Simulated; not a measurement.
Input and command of a plane-wave DFT calculation:

```yaml
crystal:
  lattice:
    - [2.9626459599, 0.0, 0.0]
    - [0.0, 5.1314533273, 0.0]
    - [0.0, 0.0, 7.3548745066]
  atoms:
    - { symbol: Al, position: [0.4829590617, 0.4939904863, 0.265448775] }
    - { symbol: Al, position: [0.0170409383, 0.0060095137, 0.2834756258] }
    - { symbol: Al, position: [0.8549863346, 0.0657713541, 0.7314819668] }
    - { symbol: Al, position: [0.6450136654, 0.4342286459, 0.7195936324] }
    - { symbol: O, position: [1.0798479787, 0.3351066327, 0.2013979315] }
    - { symbol: O, position: [0.4201520213, 0.8315600339, 0.1891729137] }
    - { symbol: O, position: [0.3753134043, 0.1536351812, 0.8364901387] }
    - { symbol: O, position: [1.1246865957, 0.6796981522, 0.7729390161] }
    - { symbol: O, position: [-0.0657738658, 0.0495794283, 0.4579666805] }
    - { symbol: O, position: [0.5657738658, 0.4504205717, 0.5420333195] }
basis:
  ecutwfc: 420
kpoints:
  mp_grid: { grid: [8, 4, 4] }
hamiltonian:
  xc: lda
scf:
  occupations: { method: gaussian, width: 0.05 }
output:
  forces: true
  stress: true
  eigenvalues: true
relax:
  adjacent_minimum: "off"
  f_tol: 0.01
  max_steps: 80
```

```bash
dft run input.yaml --threads 2 --pin off --max-ram 5120MiB --backend cpu --events-out ev --progress --plain --runs-dir out
```

Processor: Intel(R) Xeon(R) Processor @ 2.50GHz (Skylake/Cascade Lake), 2 threads, on a host shared with other jobs.

Task: How long does it run, and how much memory does it take?

Result: About 2.3 min on 2 threads of Intel(R) Xeon(R) Processor @ 2.50GHz (Skylake/Cascade Lake), on a shared host, peak memory 0.5 GiB. It solves 34 bands at 68 k points (the mesh reduced by symmetry) with about 2157 plane waves, in 45 SCF iterations over 7 ionic steps.
